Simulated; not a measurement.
**KMgH$_{3}$: levels along high-symmetry lines**

```xyz
5
Lattice="4.0250 0.0000 0.0000 0.0000 4.0250 0.0000 0.0000 0.0000 4.0250" Properties=species:S:1:pos:R:3 pbc="T T T"
K     0.0000    0.0000    0.0000
Mg    2.0125    2.0125    2.0125
H     0.0000    2.0125    2.0125
H     2.0125    0.0000    2.0125
H     2.0125    2.0125    0.0000
```

Atom numbers follow the list: K1, Mg2, H3, H4, H5.

The conventional cell has a = 4.025 Å, b = 4.025 Å, c = 4.025 Å, α = 90.00°, β = 90.00°, γ = 90.00°. K (atom 1) has 12 H at 2.85 Å as nearest neighbours. Around Mg (atom 2) lie 6 H at 2.01 Å. H (atom 3) is surrounded by 2 Mg at 2.01 Å.

The cell is COD entry 1539294, as deposited and not checked against the literature; nothing was relaxed.

Level of theory: DFT, PBE, all-electron LAPW, scalar-relativistic.

Numerical set-up: a Γ-centred 6×6×6 k mesh, Fermi–Dirac smearing of 0.03 eV, basis error target 0.5 meV/atom, no spin polarisation.

Points in fractions of the reciprocal vectors of this cell: Γ (0, 0, 0), X (0, 0.5, 0), M (0.5, 0.5, 0), R (0.5, 0.5, 0.5). The path joins them by straight lines in the order Γ–X–M–Γ–R–X–R–M; legs that retrace an earlier one aren't tabulated. Energies are in eV from the top of the valence band.

(1) Is there a gap, and where are the band edges?

(2) List the levels between -20 and 5.5 eV at the symmetry points.

## Answers

(1) 2.44 eV, indirect from X (0, 0.5, 0) to R (0.5, 0.5, 0.5).

(2) 
Γ: -12.38 (×3), -5.42, -0.44 (×2)
X: -12.62, -12.36 (×2), -3.78, -2.71, 0.00, 5.44 (×2)
M: -12.56 (×2), -12.34, -2.86, -1.90 (×2), 3.71
R: -12.51 (×3), -2.05 (×3), 2.44

Timing: the run behind this (5 atoms in its input) took 9.5 s of wall time on 2 threads (processor not recorded). The program was a development build.
